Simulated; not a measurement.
## Calculated 17O NMR of the central transition for La2Ti2O7

Cell: a Materials Project structure (computed, not necessarily an observed phase), taken as it stands.

Space group Cmc2_1 (No. 36); a = 3.9137, b = 25.5973, c = 5.5697 Å.

```
site  Wyckoff  site symmetry       x       y       z
 La1       4a            m..  0.5000  0.2024  0.6622
 La3       4a            m..  0.5000  0.0528  0.2445
 Ti5       4a            m..  0.5000  0.6627  0.2035
 Ti7       4a            m..  0.5000  0.5603  0.7410
  O9       4a            m..  0.5000  0.7196  0.4185
 O11       4a            m..  0.5000  0.6169  0.5506
 O13       4a            m..  0.5000  0.1534  0.2432
 O15       4a            m..  0.5000  0.0493  0.7686
 O17       4a            m..  0.5000  0.5110  0.4762
 O19       4a            m..  0.5000  0.4079  0.5596
 O21       4a            m..  0.5000  0.2976  0.4364
```

One atom of each set is listed; the run and its k-mesh use a cell of 22 atoms with edges of 12.95, 12.95, 5.57 Å.

All values are calculated (DFT, PBE, plane waves and PAW, scalar-relativistic, 420 eV cutoff, Γ-centred 5×5×4 k-points, Fermi–Dirac smearing 0.02 eV), not measured.

17O has I = 5/2 and Q = -25.58 mb (Pyykkö 2018); at 11.7 T its Larmor frequency is ν₀ = 67.6 MHz. Only the quadrupole interaction is simulated: positions count from each site's isotropic chemical shift, and J coupling is left out, as are shift anisotropy and dipolar coupling, which fast spinning averages.

Question: Give C_Q, η, the quadrupolar product P_Q = |C_Q|(1 + η²/3)^½, the second-order isotropic shift and the breadth of the pattern (fast magic-angle spinning) for each O site.

Answer: 

| site | first shell | C_Q (MHz) | η | P_Q (MHz) | δ_QIS (ppm) | breadth (kHz) |
| --- | --- | --- | --- | --- | --- | --- |
| O9 | 1 Ti at 1.89 Å, 3 La at 2.42–2.45 Å | 0.312 | 0.21 | 0.314 | -0.130 | 0.0198 |
| O11 | 2 Ti at 1.80–2.26 Å, angle 157°; also 4 La at 3.00–3.07 Å | -0.416 | 0.97 | 0.478 | -0.300 | 0.0445 |
| O13 | 2 Ti at 1.98 Å, angle 161°; also 2 La at 2.58–2.65 Å | -1.33 | 0.57 | 1.41 | -2.60 | 0.407 |
| O15 | 2 Ti at 1.98 Å, angle 161°; also 3 La at 2.62–2.92 Å | 1.23 | 0.80 | 1.35 | -2.40 | 0.367 |
| O17 | 2 Ti at 1.94–2.25 Å; also 4 La at 2.58–2.95 Å | -0.767 | 0.49 | 0.796 | -0.834 | 0.131 |
| O19 | 2 Ti at 1.95–1.98 Å, 2 La at 2.43 Å | -1.13 | 0.62 | 1.20 | -1.89 | 0.295 |
| O21 | 1 Ti at 1.80 Å; also 3 La at 2.48–2.74 Å | -0.337 | 0.74 | 0.367 | -0.177 | 0.0273 |

δ_QIS = −(ν_Q²/30ν₀²)[I(I+1) − 3/4](1 + η²/3) × 10⁶ ppm with ν_Q = 3|C_Q|/[2I(2I−1)]; it falls as 1/B₀² in ppm, and the breadth as 1/B₀ in kHz.

At O13 V_zz points along the line of its two bonds (within 1°). At O17 V_zz points along the shorter of its two bonds, to Ti (within 11°).

Without spin–orbit coupling (the program notes it for La) the gradients can shift by some per cent, and by up to a factor of two, as the program warns.

Time and hardware: the run behind this (22 atoms in its input) took 3 min of wall time on one thread of Arm Neoverse V2. Command: `dft run input.yaml --threads 1 --pin off --max-ram 2560MiB --backend cpu --events-out ev --progress --plain --runs-dir out`. The host was shared, and the program was a development build.
